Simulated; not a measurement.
# Nd2O3 (P-3m1): relaxation of cell and atoms with BPBE

Aim: the relaxation of cell and atoms of Nd2O3 with BPBE.

Everything below comes from runs of the program. Logs are shortened: lines on timing, memory, paths and dates and some standing lists are left out, and cuts for length are marked.

## 1. The crystal as given

It takes space group P-3m1 (No. 164, trigonal). The conventional cell has a = 3.847 Å, b = 3.847 Å, c = 6.020 Å, α = 90.00°, β = 90.00°, γ = 120.00°. Nd (site symmetry 3m) is surrounded by 4 O at 2.31 to 2.39 Å. Around O (site symmetry -3m) lie 6 Nd at 2.68 Å. O (site symmetry 3m) is surrounded by 4 Nd at 2.31 to 2.39 Å.

The cell is a database's computed one.

## 2. Relaxation of cell and atoms, BPBE, collinear spin, ferromagnetic start

Contents of input.yaml:

```yaml
crystal:
  lattice:
    - [3.8471623259, 0.0, 0.0]
    - [-1.923581163, 3.3317403067, 0.0]
    - [0.0, 0.0, 6.02041543]
  atoms:
    - { symbol: Nd, position: [0.3333333333, 0.6666666667, 0.24786006], spin: 3.0 }
    - { symbol: Nd, position: [0.6666666667, 0.3333333333, 0.75213994], spin: 3.0 }
    - { symbol: O, position: [0.0, 0.0, 0.0] }
    - { symbol: O, position: [0.3333333333, 0.6666666667, 0.64516284] }
    - { symbol: O, position: [0.6666666667, 0.3333333333, 0.35483716] }
hamiltonian:
  xc: { exchange: b88, correlation: pbe }
  pseudopotentials: { kind: paw }
magnetization:
  spin_polarized: true
kpoints:
  mp_grid: { grid: [8, 8, 5] }
scf:
  occupations: { method: fermi_dirac, width: 0.05 }
output:
  forces: true
  stress: true
  write_density: true
  write_potential: true
  elf: true
  volumetric_format: npy
relax:
  f_tol: 0.01
  max_steps: 40
  cell: { stress_tol: 0.05 }
```

Potentials or basis: built-in PAW.

Launch:

```console
dft run input.yaml --threads 2 --pin off --max-ram 5120MiB --backend cpu --events-out ev --progress --plain --runs-dir out
```

The log of the run:

```text
Warning: where an SCF of this run starts from atoms to list the orders of its open shells, Nd (sites 0, 1, from 0) starts with 3.13 μB on its 4f shell, in the place of the 3.00 μB that the deck gives it: an open f shell starts with all that it can hold by Hund's first rule. To start from spheres of the given moment, type scf.initial_density.shell_occupations: []
Warning: RAYON_NUM_THREADS=2 ignored (pool sized by the plan → 2); use --threads N
band count auto-derived: 39 (N_el = 46.0; filled up to band 23; 32 by the electrons, moments and atoms)
Engine: dft, x86_64-unknown-linux-gnu
Pseudopotentials: kind: paw
Pseudopotential: Nd, paw, valence charge 14, recommended cutoff 420 eV (normal), Nd.paw
Pseudopotential: O, paw, valence charge 6, recommended cutoff 420 eV (normal), O.paw
Functional definition: unnamed
  exchange = b88_x
  correlation = pbe_c
Crystal: 5 atoms, lattice volume = 77.168 Å³
Basis set: ecut = 420 eV, 1485 PW (Γ), exchange–correlation on 54×54×90 points (8 copies of the dense FFT grid, shifted against one another)
Bands: 39, of which v1, the nominal top of the filled ones, is band 23 counted from 1 (22 counted from 0)
Symmetry: 12 space group operations
Space group: P-3m1 (ITA 164), of the structure as read, at distance tolerance 4.3e-5 Å
Magnetic group: BNS 164.85 (UNI 1315), of the structure as read, at distance tolerance 4.3e-5 Å
k-points: 40 of 320
Non-local potential: Nd, projectors of the file, l = 0: 3, l = 1: 2, l = 2: 2, l = 3: 3
Non-local potential: O, projectors of the file, l = 0: 2, l = 1: 2, l = 2: 1
PAW form: soft (Blöchl's): semilocal exchange-correlation on the pseudo side does not see the compensation charge
PAW frozen core: Nd, regenerated for the run's functional, and the local potential with it (the file was generated under x = pbe(κ = 0.804, μ = 0.2195149727645171), c = pbe(β = 0.06672455060314922))
PAW frozen core: O, regenerated for the run's functional, and the local potential with it (the file was generated under x = pbe(κ = 0.804, μ = 0.2195149727645171), c = pbe(β = 0.06672455060314922))
PAW one-centre angular grid: Nd, 590 points (default); XC on 64 Gauss nodes
PAW one-centre angular grid: O, 110 points (default); XC on 64 Gauss nodes
Initial density: superposition of atomic densities (chi_scale 0.1, normalization cell, long waves kept (reshape's long-wave potential 0.03 eV rms))
Starting moments: Σ|m| = 6 μB on 2 of 5 sites
Initial wavefunctions: pseudopotential atomic-orbital guess
Functional: x = b88, c = pbe(β = 0.06672455060314922)
SCF iter   1: F=—  HF=-16428.063933 eV  |F-HF|=—  |Δ(HF+E_count)|=         —  Δρ=6.92e-2 (↑6.92e-2 ↓5.81e-2)  dr2=5.40e0  dr2_m=1.69e0  M=6.000 μB ∫|m|=6.567 μB  β_m=0.30  ethr=3.10e-3  ⟨swp⟩=5.8  Hψ=11345  notcnv=0  defer=9
Mixer restart at iter 1: flushing history
preconditioner: auto → Kerker (q_TF=auto, 2.503 Å⁻¹)  [metal: Δε(μ)=0.001 eV  Ē_g=11.505 eV  σ=0.050 eV  W_gap=0.01  n_scr=22 (ndim 8)  ℏωp=27.4 eV  f_vac=0.000  D(μ)=30.36/eV (n_scr^D=760)]
spin=Collinear: Kerker preconditioning applied to the charge; magnetization (m = ρ↑ − ρ↓) channel mixes plain (no charge-response kernel on spin).
SCF iter   2: F=—  HF=-16428.479629 eV  |F-HF|=—  |Δ(HF+E_count)|=   4.16e-1  Δρ=4.17e-2 (↑4.17e-2 ↓3.68e-2)  dr2=1.64e0  dr2_m=7.97e-1  M=6.000 μB ∫|m|=6.508 μB  β_m=0.48  ethr=3.10e-3  ⟨swp⟩=3.0  Hψ=5870  notcnv=0  defer=291
SCF iter   3: F=—  HF=-16429.402798 eV  |F-HF|=—  |Δ(HF+E_count)|=         —  Δρ=2.25e-2 (↑2.25e-2 ↓1.36e-2)  dr2=5.33e-1  dr2_m=1.28e-1  M=6.000 μB ∫|m|=6.457 μB  β_m=0.48  ethr=3.10e-3  ⟨swp⟩=3.4  Hψ=6248  notcnv=0  defer=291
Mixer restart at iter 3: flushing history
SCF iter   4: F=—  HF=-16429.638051 eV  |F-HF|=—  |Δ(HF+E_count)|=   2.35e-1  Δρ=1.60e-2 (↑1.60e-2 ↓8.30e-3)  dr2=2.82e-1  dr2_m=5.03e-2  M=6.000 μB ∫|m|=6.404 μB  β_m=0.66  ethr=1.16e-3  ⟨swp⟩=2.2  Hψ=4198  notcnv=0  defer=291
SCF iter   5: F=—  HF=-16429.812014 eV  |F-HF|=—  |Δ(HF+E_count)|=   1.74e-1  Δρ=6.25e-3 (↑6.25e-3 ↓5.94e-3)  dr2=9.32e-2  dr2_m=1.79e-3  M=6.000 μB ∫|m|=6.316 μB  β_m=0.63  ethr=6.13e-4  ⟨swp⟩=2.6  Hψ=5817  notcnv=0  defer=291
SCF iter   6: F=—  HF=-16429.804314 eV  |F-HF|=—  |Δ(HF+E_count)|=   7.70e-3  Δρ=3.48e-3 (↑3.48e-3 ↓2.00e-3)  dr2=2.25e-2  dr2_m=1.90e-3  M=6.000 μB ∫|m|=6.299 μB  β_m=0.82  ethr=2.03e-4  ⟨swp⟩=2.1  Hψ=5109  notcnv=0  defer=411
SCF iter   7: F=—  HF=-16429.816326 eV  |F-HF|=—  |Δ(HF+E_count)|=   1.20e-2  Δρ=1.77e-3 (↑1.77e-3 ↓1.36e-3)  dr2=1.06e-2  dr2_m=2.58e-4  M=6.000 μB ∫|m|=6.301 μB  β_m=0.88  ethr=4.89e-5  ⟨swp⟩=2.7  Hψ=5341  notcnv=0  defer=475
SCF iter   8: F=—  HF=-16429.822160 eV  |F-HF|=—  |Δ(HF+E_count)|=   5.83e-3  Δρ=8.60e-4 (↑8.60e-4 ↓4.91e-4)  dr2=2.00e-3  dr2_m=8.68e-5  M=6.000 μB ∫|m|=6.290 μB  β_m=0.94  ethr=2.31e-5  ⟨swp⟩=2.0  Hψ=4856  notcnv=0  defer=475
SCF iter   9: F=—  HF=-16429.823587 eV  |F-HF|=—  |Δ(HF+E_count)|=   1.43e-3  Δρ=5.53e-4 (↑5.53e-4 ↓5.15e-4)  dr2=7.92e-4  dr2_m=1.04e-5  M=6.000 μB ∫|m|=6.287 μB  β_m=0.87  ethr=4.35e-6  ⟨swp⟩=2.0  Hψ=4435  notcnv=0  defer=475
SCF iter  10: F=—  HF=-16429.823619 eV  |F-HF|=—  |Δ(HF+E_count)|=   3.19e-5  Δρ=2.06e-4 (↑2.06e-4 ↓1.65e-4)  dr2=1.50e-4  dr2_m=1.93e-6  M=6.000 μB ∫|m|=6.287 μB  β_m=0.93  ethr=1.72e-6  ⟨swp⟩=2.0  Hψ=4558  notcnv=0  defer=475
SCF iter  11: F=—  HF=-16429.823638 eV  |F-HF|=—  |Δ(HF+E_count)|=   1.86e-5  Δρ=9.73e-5 (↑9.73e-5 ↓4.44e-5)  dr2=2.15e-5  dr2_m=1.29e-6  M=6.000 μB ∫|m|=6.287 μB  β_m=0.84  ethr=3.26e-7  ⟨swp⟩=2.6  Hψ=4879  notcnv=0  defer=475
SCF iter  12: F=—  HF=-16429.812239 eV  |F-HF|=—  |Δ(HF+E_count)|=   1.14e-2  Δρ=3.94e-5 (↑3.94e-5 ↓2.36e-5)  dr2=4.66e-6  dr2_m=1.92e-7  M=6.000 μB ∫|m|=6.287 μB  β_m=0.92  ethr=4.67e-8  ⟨swp⟩=2.0  Hψ=4831  notcnv=0  defer=475
SCF iter  13: F=—  HF=-16434.590951 eV  |F-HF|=—  |Δ(HF+E_count)|=         —  Δρ=5.35e-2 (↑5.35e-2 ↓6.86e-4)  dr2=2.87e-1  dr2_m=5.07e-1  M=6.000 μB ∫|m|=6.258 μB  β_m=1.00  ethr=1.01e-8  ⟨swp⟩=2.8  Hψ=4803  notcnv=0  defer=475
[... 119 lines left out ...]
spin=Collinear: Resta preconditioning applied to the charge; magnetization (m = ρ↑ − ρ↓) channel mixes plain (no charge-response kernel on spin).
SCF iter   2: F=—  HF=-16429.829968 eV  |F-HF|=—  |Δ(HF+E_count)|=   4.70e-7  Δρ=1.67e-6 (↑1.67e-6 ↓1.55e-6)  dr2=4.99e-9  dr2_m=5.32e-11  M=6.000 μB ∫|m|=6.289 μB  β_m=0.49  ethr=1.62e-11  ⟨swp⟩=2.9  Hψ=5246  notcnv=0
SCF iter   3: F=—  HF=-16429.829968 eV  |F-HF|=—  |Δ(HF+E_count)|=  8.22e-10  Δρ=8.78e-7 (↑8.76e-7 ↓8.78e-7)  dr2=7.89e-10  dr2_m=2.21e-11  M=6.000 μB ∫|m|=6.289 μB  β_m=0.59  ethr=1.08e-11  ⟨swp⟩=2.0  Hψ=3788  notcnv=0
SCF iter   4: F=—  HF=-16429.829968 eV  |F-HF|=—  |Δ(HF+E_count)|=   1.25e-9  Δρ=3.62e-7 (↑3.58e-7 ↓3.62e-7)  dr2=2.22e-10  dr2_m=3.47e-12  M=6.000 μB ∫|m|=6.289 μB  β_m=0.76  ethr=1.72e-12  ⟨swp⟩=2.0  Hψ=3752  notcnv=0
SCF iter   5: F=—  HF=-16429.829968 eV  |F-HF|=—  |Δ(HF+E_count)|=  3.71e-10  Δρ=1.83e-7 (↑1.83e-7 ↓1.71e-7)  dr2=1.05e-10  dr2_m=4.93e-13  M=6.000 μB ∫|m|=6.289 μB  β_m=0.70  ethr=1.00e-12  ⟨swp⟩=2.0  Hψ=3769  notcnv=0
SCF iter   6: F=-16429.829968 eV  HF=-16429.829968 eV  |F-HF|=1.46e-11  |Δ(HF+E_count)|=  4.73e-11  Δρ=4.85e-8 (↑4.85e-8 ↓3.48e-8)  dr2=8.77e-12  dr2_m=1.38e-13  M=6.000 μB ∫|m|=6.289 μB  ethr=1.00e-12  ⟨swp⟩=6.1  Hψ=13325  notcnv=0
SCF 9 converged in 6 iterations: F = -16429.829968 eV  dr2 = 8.77e-12
relax step   9: F+E_penalty+E_count = -16429.82996753 eV  Δ(F+E_penalty+E_count) = +1.726e-4 eV  max|allowed force component| = 3.667e-5 eV/Å  Δτ_max = 0.0000 Å  P = -0.004 GPa  Ω = 75.986 Å³  stress off target by 5.97e-3 GPa  SCF on the basis re-selected at this cell (its energy is not comparable with the rows above)  (6 SCF iters)
basis re-selected at this cell: Δ(F+E_penalty+E_count) = +1.726e-4 eV, ΔP = -0.002 GPa vs the last step (what re-selecting the basis moved, of the pressure what is left beyond the Pulay correction that the steps carried, after the strain that the cell walked since its last selection, with what the two solves' SCF thresholds leave and, on support functions, any second-order correction that the steps lacked; it is no measure of the basis error at this ecutwfc). This SCF's stress stands 5.97e-3 GPa from its target on what of the cell is left free (relax.cell.stress_tol is 5.00e-2 GPa) and its largest allowed force component is 3.67e-5 eV/Å (relax.f_tol is 1.00e-2 eV/Å): within both
SCF converged after 6 iterations
Magnetization: 6.0000 μB (26.0000 up, 20.0000 down)
Absolute magnetization: 6.2871 μB (∫|ρ↑−ρ↓|, with the PAW one-centre terms)
Spin contamination: 0.0210 ħ² per cell (⟨S²⟩ above its minimum at these occupations)
Per-site moments (μB) at R_I (Å): [(2.8698940377498072, 0.9480412505612561), (2.8698940377498077, 0.9480412505612561), (-0.05532997371395596, 1.092345309592386), (-0.03913844127101573, 0.9480412505612561), (-0.039138441271016566, 0.9480412505612561)]
Free energy (F): -16429.829968 eV
Harris-Foulkes:  -16429.829968 eV  (|F-HF|=1.46e-11)
Internal energy: -16429.827244 eV  (E = F + TS)
E sigma→0 (E₀):  -16429.828606 eV
Entropy (-TS):   -0.002723 eV (-0.545 meV/atom)
Fermi energy:    12.924233 eV
--- Per-component energies (eV) ---
  E_band       = 62.380866
  E_kinetic    = 1255.029337
  E_local      = -2140.092562  (includes V_loc(G=0)·N_el)
  E_nonlocal   = 229.843297
  E_hartree    = 825.469350
  E_xc         = -680.233554
  E_vxc        = -779.299681  (∫ρ·V_xc dr)
  E_paw        = -12128.621626  (= ΣΔE_a)
  E_vpaw       = -154.045406  (= ΣTr[D̂ρ^β])
  E_aug_tail   = 0.007271  (compensation charges beyond the density's cutoff)
  E_ewald      = -3791.185473
  E_core_change = -0.043286  (= ΣΔE_core)
  E_smearing   = -0.002723  (= −TS)
  E_closure    = -0.000000  (closes the sum)
  Σ components = -16429.829968   (vs F -16429.829968, Δ=0.00e0)
--- Forces (eV/Å), atoms counted from 1 ---
  atom   1  Nd    -0.00000000     0.00000000    -0.00003667
  atom   2  Nd     0.00000000    -0.00000000     0.00003667
  atom   3  O      0.00000000     0.00000000     0.00000000
  atom   4  O     -0.00000000     0.00000000     0.00000499
  atom   5  O      0.00000000    -0.00000000    -0.00000499
  max |Σ_I F_I| component: 9.25e-18 eV/Å
--- Stress (GPa, compression-positive) ---
       -0.005968       0.000000       0.000000
        0.000000      -0.005968      -0.000000
        0.000000      -0.000000       0.001184
  P = ⅓ Tr σ = -0.0036 GPa (-0.036 kbar)
--- Band table (eV; the first three rows and the last of 80) ---
  k-point 0 ↑: bands = ["-24.1639", "-24.0282", "-7.2918", "-5.1348", "-5.0871", "-5.0871", "-4.9609", "-4.9261", "-4.9261", "-4.7169", "-2.8445", "8.2412", "8.2412", "8.3858", "8.3858", "8.3873", "8.7926", "10.1402", "10.1402", "10.5582", "12.2787", "12.2787", "12.5142", "12.5244", "12.5500", "12.5500", "13.3090", "13.3407", "13.3407", "13.5037", "13.6250", "13.6482", "13.6482", "13.8878", "15.6857", "15.8783", "15.8783", "16.9346", "17.8905"]
  k-point 1 ↑: bands = ["-24.1511", "-24.0414", "-7.2065", "-5.5765", "-5.0725", "-5.0725", "-4.9990", "-4.9410", "-4.9410", "-4.2195", "-2.9319", "8.0489", "8.0489", "8.1112", "8.5850", "8.5850", "9.1000", "10.1506", "10.1506", "10.3418", "12.2931", "12.2931", "12.5089", "12.5089", "12.5151", "12.5235", "13.3178", "13.3443", "13.3443", "13.4429", "13.6582", "13.6582", "13.6687", "13.8581", "16.0405", "16.0405", "16.0776", "16.9533", "18.1450"]
  k-point 2 ↑: bands = ["-24.1176", "-24.0757", "-7.0129", "-6.0542", "-5.0360", "-5.0360", "-4.9879", "-4.9781", "-4.9781", "-3.6699", "-3.1837", "7.8747", "7.9010", "7.9010", "8.7418", "8.7418", "9.4910", "9.9025", "10.1706", "10.1706", "12.3302", "12.3302", "12.4335", "12.4335", "12.5173", "12.5212", "13.3324", "13.3486", "13.3486", "13.3722", "13.6749", "13.6749", "13.7465", "13.8183", "16.3605", "16.3605", "16.6412", "17.2564", "17.8261"]
  k-point 39 ↓: bands = ["-22.6855", "-22.6789", "-7.2168", "-7.1035", "-5.6951", "-4.5481", "-4.2477", "-4.1778", "-3.2682", "-2.1123", "-1.9644", "8.0332", "8.4674", "8.9128", "9.2708", "9.4788", "9.8467", "9.9804", "10.2983", "10.4676", "14.3866", "14.5102", "14.5606", "14.5916", "14.7560", "14.7602", "14.8037", "14.8296", "15.1703", "15.3479", "15.4064", "15.4311", "15.5558", "15.5597", "16.4089", "17.1429", "17.8812", "17.9676", "18.2718"]
--- Relaxed structure (7 steps of the walk, 6 accepted, 2 SCFs on fresh bases) ---
  F+E_penalty+E_count = -16429.82996753 eV   max|allowed force component| = 3.667e-5 eV/Å   (the final SCF, on the basis selected at the relaxed cell)
  cell:  # Å, volume = 75.9865 Å³
    - [3.8121626016044012, 2.8604890826972404e-11, -1.5404134921449058e-18]
    - [-1.906081300826973, 3.3014296563320853, 7.702067460724528e-19]
    - [-2.4105895127615406e-18, -1.8087552858454294e-29, 6.037578987231398]
  atoms:
    - { symbol: Nd, position: [0.33333333333333326, 0.6666666666666665, 0.2438911124560775] }
    - { symbol: Nd, position: [0.6666666666666665, 0.3333333333333333, 0.7561088875439225] }
    - { symbol: O, position: [4.0399994622957667e-35, 3.831121320389809e-36, -1.1591269220898192e-69] }
    - { symbol: O, position: [0.33333333333333326, 0.6666666666666665, 0.6465047358691841] }
    - { symbol: O, position: [0.6666666666666665, 0.3333333333333333, 0.35349526413081583] }
```

Run time: 64 s. Hardware: 2 threads of AMD EPYC 7B13 (Zen 3), shared host; peak memory 0.65 GiB.

Results:

* Free energy: -16429.8300 eV
* Relaxed volume: 15.20 Å³/atom
* Relaxed cell: a = 3.812 Å, b = 3.812 Å, c = 6.038 Å, α = 90.00°, β = 90.00°, γ = 120.00°
* Space group after relaxing (to 0.05 Å): P-3m1 (No. 164)
* Energy gained by relaxing: 3.5 meV/atom
* Ionic steps: 8
* Pressure after relaxing: 0.0 GPa
* Band gap on the k mesh: 0.46 eV, indirect (least direct gap 0.47 eV)
* Net moment: 6.00 μB per cell
* Absolute moment: 6.29 μB per cell
* Site moments: Nd +2.87; O -0.06, -0.04 μB

Step by step:
```csv
step,energy change (eV),largest force (eV/Å),volume (Å³)
1,0.0000,0.3261,77.17
2,-0.0184,0.1010,76.06
3,-0.0209,0.0343,75.89
4,-0.0206,0.0381,76.15
5,-0.0211,0.0003,76.03
6,-0.0177,0.0004,76.03
7,-0.0179,0.0000,75.99
8,-0.0177,0.0000,75.99
```

Final structure:
```yaml
crystal:
  lattice:
    - [3.81216, 0.00000, 0.00000]
    - [-1.90608, 3.30143, 0.00000]
    - [0.00000, 0.00000, 6.03758]
  atoms:
    - { symbol: Nd, position: [0.33333, 0.66667, 0.24389] }
    - { symbol: Nd, position: [0.66667, 0.33333, 0.75611] }
    - { symbol: O, position: [0.00000, 0.00000, 0.00000] }
    - { symbol: O, position: [0.33333, 0.66667, 0.64650] }
    - { symbol: O, position: [0.66667, 0.33333, 0.35350] }
```

Caveat: the magnetic or orbital state may not be the lowest; odd divisions of the mesh miss points on the zone boundary, where band edges often lie, so the gap on the mesh can be too wide; the plane-wave basis is chosen anew once the cell has moved, so the energies of steps on either side of that aren't comparable; the pressure holds a Pulay correction of +0.5 GPa for the finite cutoff; spin-orbit coupling is left out, which moves the levels of the heavy elements; without U or exact exchange the f levels are misplaced, which can close gaps and shift moments and volumes; the PAW data sets come from PBE, with cores solved anew for the run's functional, which leaves a small shift of forces and pressure. A k mesh can miss the band edges.
